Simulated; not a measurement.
# TiAu (P-6m2): a series of runs

Runs on TiAu. Level: PBEsol. Tasks: relaxation of cell and atoms.

Program: an electronic-structure code. These are calculated values, not measurements. Logs are shortened: lines on timing, memory, paths and dates and some standing lists are left out, and cuts for length are marked.

**1. The crystal as given**

It takes space group P-6m2 (No. 187, hexagonal). The conventional cell has a = 2.986 Å, b = 2.986 Å, c = 4.554 Å, α = 90.00°, β = 90.00°, γ = 120.00°. Around Au (site symmetry -6m2) lie 6 Ti at 2.86 Å and 6 Au at 2.99 Å. Ti (site symmetry -6m2) has 6 Au at 2.86 Å and 6 Ti at 2.99 Å as nearest neighbours.

Measurements of this composition are mostly on another form, of space group No. 51.

**2. Relaxation of cell and atoms, PBEsol**

input.yaml reads:

```yaml
crystal:
  lattice:
    - [2.9864759274, 0.0, 0.0]
    - [-1.4932379637, 2.5863640209, 0.0]
    - [0.0, 0.0, 4.554018]
  atoms:
    - { symbol: Au, position: [0.3333333333, 0.6666666667, 0.5] }
    - { symbol: Ti, position: [0.0, 0.0, 0.0] }
hamiltonian:
  xc: pbesol
  pseudopotentials: { kind: paw }
kpoints:
  mp_grid: { grid: [10, 10, 6] }
scf:
  occupations: { method: fermi_dirac, width: 0.05 }
output:
  forces: true
  stress: true
  eigenvalues: true
relax:
  f_tol: 0.01
  max_steps: 40
  cell: { stress_tol: 0.05 }
```

Potentials or basis: built-in PAW.

The run is started by

```console
$ dft run input.yaml --threads 2 --pin off --max-ram 5632MiB --backend cpu --events-out ev --progress --plain --runs-dir out
```

What it wrote:

```text
Warning: RAYON_NUM_THREADS=2 ignored (pool sized by the plan → 2); use --threads N
Engine: dft, x86_64-unknown-linux-gnu
Pseudopotentials: kind: paw
Pseudopotential: Au, paw, valence charge 19, recommended cutoff 420 eV (normal), Au.paw
Pseudopotential: Ti, paw, valence charge 12, recommended cutoff 420 eV (normal), Ti.paw
Functional definition: PBEsol
  exchange = pbesol_x
  correlation = pbesol_c
Crystal: 2 atoms, lattice volume = 35.176 Å³
Basis set: ecut = 420 eV, 675 PW (Γ), exchange–correlation on 40×40×64 points (8 copies of the dense FFT grid, shifted against one another)
Bands: 20, of which v1, the nominal top of the filled ones, is band 16 counted from 1 (15 counted from 0)
Symmetry: 12 space group operations
Space group: P-6m2 (ITA 187), of the structure as read, at distance tolerance 3.3e-5 Å
k-points: 56 of 600 (time reversal used)
Non-local potential: Au, projectors of the file, l = 0: 3, l = 1: 2, l = 2: 2, l = 3: 1
Non-local potential: Ti, projectors of the file, l = 0: 3, l = 1: 2, l = 2: 3, l = 3: 1
PAW form: soft (Blöchl's): semilocal exchange-correlation on the pseudo side does not see the compensation charge
PAW frozen core: Au, regenerated for the run's functional, and the local potential with it (the file was generated under x = pbe(κ = 0.804, μ = 0.2195149727645171), c = pbe(β = 0.06672455060314922))
PAW frozen core: Ti, regenerated for the run's functional, and the local potential with it (the file was generated under x = pbe(κ = 0.804, μ = 0.2195149727645171), c = pbe(β = 0.06672455060314922))
PAW one-centre angular grid: Au, 590 points (default); XC on 64 Gauss nodes
PAW one-centre angular grid: Ti, 590 points (default); XC on 64 Gauss nodes
Initial density: superposition of atomic densities (neutral atoms: chi_scale 0, normalization atom), corrected by the library's trained network
Initial wavefunctions: pseudopotential atomic-orbital guess
Functional: x = pbesol(κ = 0.804, μ = 0.12345679012345678), c = pbesol(β = 0.046)
SCF iter   1: F=—  HF=-15481.322834 eV  |F-HF|=—  |Δ(HF+E_count)|=         —  Δρ=9.72e-3  dr2=4.27e-2  ethr=1.77e-3  ⟨swp⟩=4.1  Hψ=4285  notcnv=0
preconditioner: auto → none  [metal: Δε(μ)=0.009 eV  Ē_g=5.976 eV  σ=0.050 eV  W_gap=0.04  n_scr=8 (ndim 8)  ℏωp=24.2 eV  f_vac=0.000  D(μ)=3.33/eV (n_scr^D=36)  sad-step TF]
SCF iter   2: F=—  HF=-15481.321016 eV  |F-HF|=—  |Δ(HF+E_count)|=   1.82e-3  Δρ=6.68e-3  dr2=2.80e-2  ethr=1.38e-4  ⟨swp⟩=1.9  Hψ=1668  notcnv=0
SCF iter   3: F=—  HF=-15481.317153 eV  |F-HF|=—  |Δ(HF+E_count)|=   3.86e-3  Δρ=1.43e-3  dr2=6.38e-4  ethr=9.04e-5  ⟨swp⟩=2.0  Hψ=1434  notcnv=0
SCF iter   4: F=—  HF=-15481.317014 eV  |F-HF|=—  |Δ(HF+E_count)|=   1.39e-4  Δρ=4.64e-4  dr2=7.86e-5  ethr=2.06e-6  ⟨swp⟩=2.6  Hψ=2098  notcnv=0
SCF iter   5: F=—  HF=-15481.316985 eV  |F-HF|=—  |Δ(HF+E_count)|=   2.86e-5  Δρ=1.26e-4  dr2=4.39e-6  ethr=2.54e-7  ⟨swp⟩=2.2  Hψ=1400  notcnv=0
SCF iter   6: F=-15481.316984 eV  HF=-15481.316984 eV  |F-HF|=4.44e-8  |Δ(HF+E_count)|=   9.58e-7  Δρ=1.77e-5  dr2=7.54e-8  ethr=3.23e-10  ⟨swp⟩=3.5  Hψ=4587  notcnv=0
SCF 1 converged in 6 iterations: F = -15481.316984 eV  dr2 = 7.54e-8
relax step   1: F+E_penalty+E_count = -15481.31698433 eV  Δ(F+E_penalty+E_count) = +0.000e0 eV  max|allowed force component| = 1.388e-17 eV/Å  Δτ_max = 0.0000 Å  P = -7.264 GPa  Ω = 35.176 Å³  (6 SCF iters, dr2 threshold 1.00e-7 eV, accepted)
Crystal: 2 atoms, lattice volume = 30.662 Å³
Basis set: ecut = 420 eV, 603 PW (Γ), exchange–correlation on 40×40×64 points (8 copies of the dense FFT grid, shifted against one another)
Initial density: handed on by an earlier stage of this run
Initial wavefunctions: those handed on with the density
SCF iter   1: F=—  HF=-15481.658599 eV  |F-HF|=—  |Δ(HF+E_count)|=         —  Δρ=6.41e-2  dr2=3.28e0  ethr=3.10e-3  ⟨swp⟩=4.3  Hψ=4329  notcnv=0
preconditioner: auto → none  [metal: Δε(μ)=0.025 eV  Ē_g=6.050 eV  σ=0.050 eV  W_gap=0.12  n_scr=8 (ndim 8)  ℏωp=26.0 eV  f_vac=0.000  D(μ)=3.60/eV (n_scr^D=42)]
SCF iter   2: F=—  HF=-15481.349922 eV  |F-HF|=—  |Δ(HF+E_count)|=   3.09e-1  Δρ=2.98e-2  dr2=5.88e-1  ethr=3.10e-3  ⟨swp⟩=2.0  Hψ=1725  notcnv=0
SCF iter   3: F=—  HF=-15481.270243 eV  |F-HF|=—  |Δ(HF+E_count)|=   7.97e-2  Δρ=8.75e-3  dr2=6.17e-2  ethr=1.90e-3  ⟨swp⟩=2.0  Hψ=1438  notcnv=0
SCF iter   4: F=—  HF=-15481.261588 eV  |F-HF|=—  |Δ(HF+E_count)|=   8.65e-3  Δρ=1.80e-3  dr2=1.25e-3  ethr=1.99e-4  ⟨swp⟩=1.2  Hψ=1564  notcnv=0
SCF iter   5: F=—  HF=-15481.261461 eV  |F-HF|=—  |Δ(HF+E_count)|=   1.26e-4  Δρ=6.16e-4  dr2=1.87e-4  ethr=4.05e-6  ⟨swp⟩=2.0  Hψ=1534  notcnv=0
SCF iter   6: F=—  HF=-15481.261416 eV  |F-HF|=—  |Δ(HF+E_count)|=   4.50e-5  Δρ=2.50e-4  dr2=4.23e-5  ethr=6.05e-7  ⟨swp⟩=1.0  Hψ=1120  notcnv=0
SCF iter   7: F=—  HF=-15481.261410 eV  |F-HF|=—  |Δ(HF+E_count)|=   6.56e-6  Δρ=3.97e-5  dr2=9.67e-7  ethr=1.37e-7  ⟨swp⟩=1.3  Hψ=1196  notcnv=0
[... 47 lines left out ...]
iter 4 did not close the SCF: its close was put off for the readings that it lacked (scf_convergence_deferred on its scf_iter line)
SCF iter   4: F=-15481.368325 eV  HF=-15481.368325 eV  |F-HF|=9.91e-9  |Δ(HF+E_count)|=   1.81e-7  Δρ=1.53e-5  dr2=4.20e-8  ethr=5.85e-9  ⟨swp⟩=2.0  Hψ=1547  notcnv=0
iter 5 did not close the SCF: its close was put off for the readings that it lacked (scf_convergence_deferred on its scf_iter line)
SCF iter   5: F=-15481.368325 eV  HF=-15481.368325 eV  |F-HF|=2.71e-10  |Δ(HF+E_count)|=   1.96e-9  Δρ=1.51e-6  dr2=5.14e-10  ethr=1.35e-10  ⟨swp⟩=2.2  Hψ=1594  notcnv=0
SCF iter   6: F=-15481.368325 eV  HF=-15481.368325 eV  |F-HF|=4.37e-11  |Δ(HF+E_count)|=  4.55e-11  Δρ=4.75e-7  dr2=6.82e-11  ethr=1.66e-12  ⟨swp⟩=1.1  Hψ=3291  notcnv=0
SCF 6 converged in 6 iterations: F = -15481.368325 eV  dr2 = 6.82e-11
relax step   6: F+E_penalty+E_count = -15481.36832456 eV  Δ(F+E_penalty+E_count) = -5.600e-4 eV  max|allowed force component| = 3.238e-17 eV/Å  Δτ_max = 0.0000 Å  P = -0.020 GPa  Ω = 33.039 Å³  energy of the carried Pulay correction = +3.649e-4 eV  (6 SCF iters, dr2 threshold 2.00e-7 eV, accepted)
Initial wavefunctions: pseudopotential atomic-orbital guess (no wavefunctions were taken with the density)
iter 1 solved again at ethr=5.09e-9 eV; its pass at ethr=3.10e-3 eV (dr2=1.58e-6 eV) is discarded
SCF iter   1: F=—  HF=-15481.367942 eV  |F-HF|=—  |Δ(HF+E_count)|=         —  Δρ=1.13e-4  dr2=6.40e-7  ethr=5.09e-9  ⟨swp⟩=3.2  Hψ=7706  notcnv=0
preconditioner: auto → none  [metal: Δε(μ)=0.034 eV  Ē_g=6.283 eV  σ=0.050 eV  W_gap=0.17  n_scr=8 (ndim 8)  ℏωp=25.0 eV  f_vac=0.000  D(μ)=3.30/eV (n_scr^D=36)]
SCF iter   2: F=—  HF=-15481.367924 eV  |F-HF|=—  |Δ(HF+E_count)|=   1.84e-5  Δρ=5.27e-5  dr2=1.33e-7  ethr=2.06e-9  ⟨swp⟩=3.0  Hψ=1889  notcnv=0
SCF iter   3: F=—  HF=-15481.367924 eV  |F-HF|=—  |Δ(HF+E_count)|=   1.05e-7  Δρ=9.19e-6  dr2=9.50e-9  ethr=4.30e-10  ⟨swp⟩=2.0  Hψ=1841  notcnv=0
SCF iter   4: F=—  HF=-15481.367924 eV  |F-HF|=—  |Δ(HF+E_count)|=   2.58e-9  Δρ=1.86e-6  dr2=2.52e-10  ethr=3.07e-11  ⟨swp⟩=2.1  Hψ=1912  notcnv=0
iter 5 did not close the SCF: its close was put off for the readings that it lacked (scf_convergence_deferred on its scf_iter line)
SCF iter   5: F=-15481.367924 eV  HF=-15481.367924 eV  |F-HF|=7.28e-12  |Δ(HF+E_count)|=  2.95e-10  Δρ=1.47e-7  dr2=3.70e-12  ethr=1.00e-12  ⟨swp⟩=2.0  Hψ=1612  notcnv=0
SCF iter   6: F=-15481.367924 eV  HF=-15481.367924 eV  |F-HF|=7.28e-12  |Δ(HF+E_count)|=  7.28e-12  Δρ=1.12e-8  dr2=2.62e-14  ethr=1.00e-12  ⟨swp⟩=4.0  Hψ=4428  notcnv=0
SCF 7 converged in 6 iterations: F = -15481.367924 eV  dr2 = 2.62e-14
relax step   7: F+E_penalty+E_count = -15481.36792381 eV  Δ(F+E_penalty+E_count) = +4.007e-4 eV  max|allowed force component| = 1.850e-17 eV/Å  Δτ_max = 0.0000 Å  P = -0.013 GPa  Ω = 33.039 Å³  stress off target by 3.12e-2 GPa  SCF on the basis re-selected at this cell (its energy is not comparable with the rows above)  (6 SCF iters)
basis re-selected at this cell: Δ(F+E_penalty+E_count) = +4.007e-4 eV, ΔP = +0.006 GPa vs the last step (what re-selecting the basis moved, of the pressure what is left beyond the Pulay correction that the steps carried, after the strain that the cell walked since its last selection, with what the two solves' SCF thresholds leave and, on support functions, any second-order correction that the steps lacked; it is no measure of the basis error at this ecutwfc). This SCF's stress stands 3.12e-2 GPa from its target on what of the cell is left free (relax.cell.stress_tol is 5.00e-2 GPa) and its largest allowed force component is 1.85e-17 eV/Å (relax.f_tol is 1.00e-2 eV/Å): within both
SCF converged after 6 iterations
Free energy (F): -15481.367924 eV
Harris-Foulkes:  -15481.367924 eV  (|F-HF|=7.28e-12)
Internal energy: -15481.341307 eV  (E = F + TS)
E sigma→0 (E₀):  -15481.354615 eV
Entropy (-TS):   -0.026617 eV (-13.308 meV/atom)
Fermi energy:    17.884780 eV
--- Per-component energies (eV) ---
  E_band       = -374.537554
  E_kinetic    = 877.585428
  E_local      = -2651.835166  (includes V_loc(G=0)·N_el)
  E_nonlocal   = 84.840289
  E_hartree    = 1122.608866
  E_xc         = -324.578668
  E_vxc        = -397.853427  (∫ρ·V_xc dr)
  E_paw        = -10586.983598  (= ΣΔE_a)
  E_vpaw       = -532.493960  (= ΣTr[D̂ρ^β])
  E_aug_tail   = 0.001550  (compensation charges beyond the density's cutoff)
  E_ewald      = -4003.428871
  E_core_change = 0.448863  (= ΣΔE_core)
  E_smearing   = -0.026617  (= −TS)
  E_closure    = 0.000000  (closes the sum)
  Σ components = -15481.367924   (vs F -15481.367924, Δ=0.00e0)
--- Forces (eV/Å), atoms counted from 1 ---
  atom   1  Au     0.00000000     0.00000000     0.00000000
  atom   2  Ti     0.00000000     0.00000000     0.00000000
  max |Σ_I F_I| component: 1.11e-16 eV/Å
--- Stress (GPa, compression-positive) ---
       -0.031248       0.000000       0.000000
        0.000000      -0.031248       0.000000
        0.000000       0.000000       0.022310
  P = ⅓ Tr σ = -0.0134 GPa (-0.134 kbar)
--- Band table (eV; the first three rows and the last of 56) ---
  k-point 0: bands = ["-88.3073", "-39.7552", "-39.5616", "-39.5616", "-38.6967", "-15.1522", "-14.7218", "-14.7218", "8.7612", "11.4694", "12.9475", "12.9475", "14.1734", "14.1734", "16.7503", "17.6473", "18.8236", "18.8236", "20.4115", "20.4115"]
  k-point 1: bands = ["-88.3073", "-39.7578", "-39.5616", "-39.5616", "-38.6937", "-15.1562", "-14.7218", "-14.7218", "8.9314", "11.5826", "12.9344", "12.9344", "14.1668", "14.1668", "15.8834", "17.6789", "18.8747", "18.8747", "20.4171", "20.4171"]
  k-point 2: bands = ["-88.3073", "-39.7630", "-39.5616", "-39.5616", "-38.6877", "-15.1642", "-14.7220", "-14.7220", "9.3082", "11.9887", "12.9102", "12.9102", "14.1503", "14.1503", "14.3007", "17.6200", "18.9957", "18.9957", "20.4085", "20.4085"]
  k-point 55: bands = ["-88.2987", "-39.7333", "-39.6915", "-39.6609", "-38.5970", "-15.1518", "-15.0609", "-15.0471", "12.0816", "12.4754", "12.6708", "12.9483", "13.0914", "17.2636", "17.4182", "17.9334", "18.2528", "20.2761", "21.7463", "23.8288"]
--- Relaxed structure (6 steps of the walk, 5 accepted, 1 SCFs on fresh bases) ---
  F+E_penalty+E_count = -15481.36792381 eV   max|allowed force component| = 1.850e-17 eV/Å   (the final SCF, on the basis selected at the relaxed cell)
  cell:  # Å, volume = 33.0390 Å³
    - [2.8885985764843016, 0.0, 0.0]
    - [-1.4442992882421508, 2.5015997485709716, 0.0]
    - [0.0, 0.0, 4.572160065253175]
  atoms:
    - { symbol: Au, position: [0.33333333333333337, 0.6666666666666667, 0.5] }
    - { symbol: Ti, position: [0.0, -2.775557561562892e-17, 0.0] }
```

It took 18 s on 2 threads of AMD EPYC 7R43 (Zen 3), shared host; peak memory 0.42 GiB.

What came out:

```yaml
Free_energy: -15481.3679 eV
Relaxed_volume: 16.52 Å³/atom
Relaxed_cell: a = 2.889 Å, b = 2.889 Å, c = 4.572 Å, α = 90.00°, β = 90.00°, γ = 120.00°
Space_group_after_relaxing_to_0.05_Å: P-6m2 (No. 187)
Energy_gained_by_relaxing: 25.5 meV/atom
Ionic_steps: 6
Pressure_after_relaxing: 0.0 GPa
Band_gap_on_the_k_mesh: none (metal or under the smearing width)
```

The path:
```csv
step,energy change (eV),largest force (eV/Å),volume (Å³)
1,0.0000,0.0000,35.18
2,-0.0478,0.0000,33.44
3,-0.0501,0.0000,33.06
4,-0.0508,0.0000,33.02
5,-0.0513,0.0000,33.04
6,-0.0509,0.0000,33.04
```

Final structure:
```cif
data_structure
_symmetry_space_group_name_H-M 'P 1'
_symmetry_Int_Tables_number 1
_cell_length_a 2.8886
_cell_length_b 2.8886
_cell_length_c 4.5722
_cell_angle_alpha 90.000
_cell_angle_beta 90.000
_cell_angle_gamma 120.000
_cell_volume 33.04
loop_
_atom_site_label
_atom_site_type_symbol
_atom_site_fract_x
_atom_site_fract_y
_atom_site_fract_z
_atom_site_occupancy
Au1 Au 0.33333 0.66667 0.50000 1
Ti1 Ti 0.00000 0.00000 0.00000 1
```

Caveat: the plane-wave basis is chosen anew once the cell has moved, so the energies of steps on either side of that aren't comparable; the PAW data sets come from PBE, with cores solved anew for the run's functional, which leaves a small shift of forces and pressure.

**3. Relaxation of cell and atoms, PBEsol, target pressure 2 GPa, at which the enthalpy is minimised**

input.yaml: that of step 2 with these lines changed.

```diff
@@ -22,2 +22,2 @@
   max_steps: 40
-  cell: { stress_tol: 0.05 }
+  cell: { stress_tol: 0.05, p_target: 2.0 }
```

Potentials or basis: built-in PAW.

The run is started by

```console
$ dft run input.yaml --threads 2 --pin off --max-ram 5632MiB --backend cpu --events-out ev --progress --plain --runs-dir out
```

Wall time 21 s (2 threads of AMD EPYC 7R43 (Zen 3), shared host); peak memory 0.42 GiB.

Results (log left out):

| Item | Value |
| --- | --- |
| Free energy | -15481.3651 eV |
| Relaxed volume | 16.28 Å³/atom |
| Relaxed cell | a = 2.867 Å, b = 2.867 Å, c = 4.575 Å, α = 90.00°, β = 90.00°, γ = 120.00° |
| Space group after relaxing (to 0.05 Å) | P-6m2 (No. 187) |
| Energy change on relaxing (the enthalpy is what falls) | -24.0 meV/atom |
| Ionic steps | 7 |
| Pressure after relaxing | 2.0 GPa |
| Band gap on the k mesh | none (metal or under the smearing width) |

The path:
| step | energy change (eV) | largest force (eV/Å) | volume (Å³) |
| --- | --- | --- | --- |
| 1 | 0.0000 | 0.0000 | 35.18 |
| 2 | -0.0487 | 0.0000 | 33.14 |
| 3 | -0.0464 | 0.0000 | 32.58 |
| 4 | -0.0472 | 0.0000 | 32.54 |
| 5 | -0.0484 | 0.0000 | 32.55 |
| 6 | -0.0486 | 0.0000 | 32.56 |
| 7 | -0.0481 | 0.0000 | 32.56 |

Final structure:
```
Au Ti
1.0
     2.86656    0.00000    0.00000
    -1.43328    2.48251    0.00000
     0.00000    0.00000    4.57540
Au Ti
1 1
Direct
  0.33333 0.66667 0.50000
  0.00000 0.00000 0.00000
```

Levels at points of the mesh, in eV from the Fermi level:
```csv
k point,band 13,band 14,band 15,band 16,band 17,band 18,band 19,band 20
"(0.00, 0.00, 0.00)",-3.72,-3.72,-1.19,-0.31,0.97,0.97,2.61,2.61
"(0.00, 0.00, -0.50)",-4.96,-3.75,-3.75,-0.35,1.20,1.20,2.59,2.59
"(0.00, -0.50, 0.00)",-2.38,-2.31,-0.83,-0.50,1.17,2.54,3.68,4.62
"(0.00, -0.50, -0.50)",-2.39,-1.67,-1.21,0.80,0.99,1.69,2.99,3.69
```

Caveat: the plane-wave basis is chosen anew once the cell has moved, so the energies of steps on either side of that aren't comparable; the PAW data sets come from PBE, with cores solved anew for the run's functional, which leaves a small shift of forces and pressure. The run has no spin-orbit coupling, so splittings on Au are missing.

**4. Relaxation of cell and atoms, PBEsol, target pressure 5 GPa, at which the enthalpy is minimised**

input.yaml: that of step 3 with these lines changed.

```diff
@@ -22,2 +22,2 @@
   max_steps: 40
-  cell: { stress_tol: 0.05, p_target: 2.0 }
+  cell: { stress_tol: 0.05, p_target: 5.0 }
```

Potentials or basis: built-in PAW.

The run is started by

```console
$ dft run input.yaml --threads 2 --pin off --max-ram 5632MiB --backend cpu --events-out ev --progress --plain --runs-dir out
```

What it wrote:

```text
Warning: RAYON_NUM_THREADS=2 ignored (pool sized by the plan → 2); use --threads N
[... 7 set-up lines as earlier in the session ...]
Crystal: 2 atoms, lattice volume = 35.176 Å³
Basis set: ecut = 420 eV, 675 PW (Γ), exchange–correlation on 40×40×64 points (8 copies of the dense FFT grid, shifted against one another)
[... 140 lines left out ...]
  atom   2  Ti     0.00000000     0.00000000     0.00000000
  max |Σ_I F_I| component: 5.55e-17 eV/Å
--- Stress (GPa, compression-positive) ---
        5.006657      -0.000000       0.000000
        0.000000       5.006657       0.000000
        0.000000       0.000000       5.001888
  P = ⅓ Tr σ = 5.0051 GPa (50.051 kbar)
--- Band table (eV; the first three rows and the last of 56) ---
  k-point 0: bands = ["-87.6765", "-39.1288", "-38.9178", "-38.9178", "-37.8413", "-14.2985", "-13.8278", "-13.8278", "9.2161", "12.0093", "13.5239", "13.5239", "14.8967", "14.8967", "17.4023", "18.2526", "19.6329", "19.6329", "21.3318", "21.3318"]
  k-point 1: bands = ["-87.6765", "-39.1313", "-38.9178", "-38.9178", "-37.8383", "-14.3031", "-13.8279", "-13.8279", "9.3795", "12.1314", "13.5117", "13.5117", "14.8902", "14.8902", "16.5223", "18.3148", "19.6835", "19.6835", "21.3365", "21.3365"]
  k-point 2: bands = ["-87.6765", "-39.1362", "-38.9178", "-38.9178", "-37.8324", "-14.3122", "-13.8280", "-13.8280", "9.7356", "12.5647", "13.4889", "13.4889", "14.8745", "14.8745", "14.9358", "18.2722", "19.8014", "19.8014", "21.3281", "21.3281"]
  k-point 55: bands = ["-87.6654", "-39.1018", "-39.0757", "-39.0383", "-37.7197", "-14.3307", "-14.2081", "-14.1889", "12.6358", "13.0074", "13.2637", "13.5602", "13.6676", "18.0313", "18.2421", "18.7524", "19.0375", "21.1731", "22.6885", "24.8373"]
--- Relaxed structure (7 steps of the walk, 7 accepted, 1 SCFs on fresh bases) ---
  F+E_penalty+E_count = -15481.35178617 eV   max|allowed force component| = 9.252e-18 eV/Å   (the final SCF, on the basis selected at the relaxed cell)
  cell:  # Å, volume = 31.9449 Å³
    - [2.841656250845288, -7.48986083744471e-33, 0.0]
    - [-1.420828125422644, 2.4609465020548646, 0.0]
    - [0.0, 0.0, 4.568014055623047]
  atoms:
    - { symbol: Au, position: [0.3333333333333333, 0.6666666666666666, 0.49999999999999994] }
    - { symbol: Ti, position: [1.5407439555097887e-33, -2.775557561562891e-17, 0.0] }
```

Run time: 24 s. Hardware: 2 threads of AMD EPYC 7R43 (Zen 3), shared host; peak memory 0.42 GiB.

What came out:

- Free energy: -15481.3518 eV
- Relaxed volume: 15.97 Å³/atom
- Relaxed cell: a = 2.842 Å, b = 2.842 Å, c = 4.568 Å, α = 90.00°, β = 90.00°, γ = 120.00°
- Space group after relaxing (to 0.05 Å): P-6m2 (No. 187)
- Energy change on relaxing (the enthalpy is what falls): -17.4 meV/atom
- Ionic steps: 8
- Pressure after relaxing: 5.0 GPa
- Band gap on the k mesh: none (metal or under the smearing width)

Step by step:
```tsv
step	energy change (eV)	largest force (eV/Å)	volume (Å³)
1	0.0000	0.0000	35.18
2	0.0797	0.0000	30.45
3	-0.0414	0.0000	32.41
4	-0.0374	0.0000	32.14
5	-0.0293	0.0000	31.76
6	-0.0355	0.0000	31.95
7	-0.0354	0.0000	31.94
8	-0.0348	0.0000	31.94
```

Final structure:
```cif
data_structure
_symmetry_space_group_name_H-M 'P 1'
_symmetry_Int_Tables_number 1
_cell_length_a 2.8417
_cell_length_b 2.8417
_cell_length_c 4.5680
_cell_angle_alpha 90.000
_cell_angle_beta 90.000
_cell_angle_gamma 120.000
_cell_volume 31.94
loop_
_atom_site_label
_atom_site_type_symbol
_atom_site_fract_x
_atom_site_fract_y
_atom_site_fract_z
_atom_site_occupancy
Au1 Au 0.33333 0.66667 0.50000 1
Ti1 Ti 0.00000 0.00000 0.00000 1
```

Caveat: the plane-wave basis is chosen anew once the cell has moved, so the energies of steps on either side of that aren't comparable; the PAW data sets come from PBE, with cores solved anew for the run's functional, which leaves a small shift of forces and pressure.

**5. Summary**

```tsv
cell	target pressure (GPa)	gap on the mesh (eV)	pressure (GPa)
relaxed	0	none	0.0
relaxed to 2 GPa	2	none	2.0
relaxed to 5 GPa	5	none	5.0
```

Alike in all rows: task relaxation of cell and atoms; level PBEsol; potentials or basis built-in PAW; no spin polarisation; k mesh 10 × 10 × 6; cutoff (eV) 420; smearing fermi-dirac 0.05 eV.

Caveats: the plane-wave basis is chosen anew once the cell has moved, so the energies of steps on either side of that aren't comparable; the PAW data sets come from PBE, with cores solved anew for the run's functional, which leaves a small shift of forces and pressure.

Absolute energies hang on the potentials; compare differences alone.
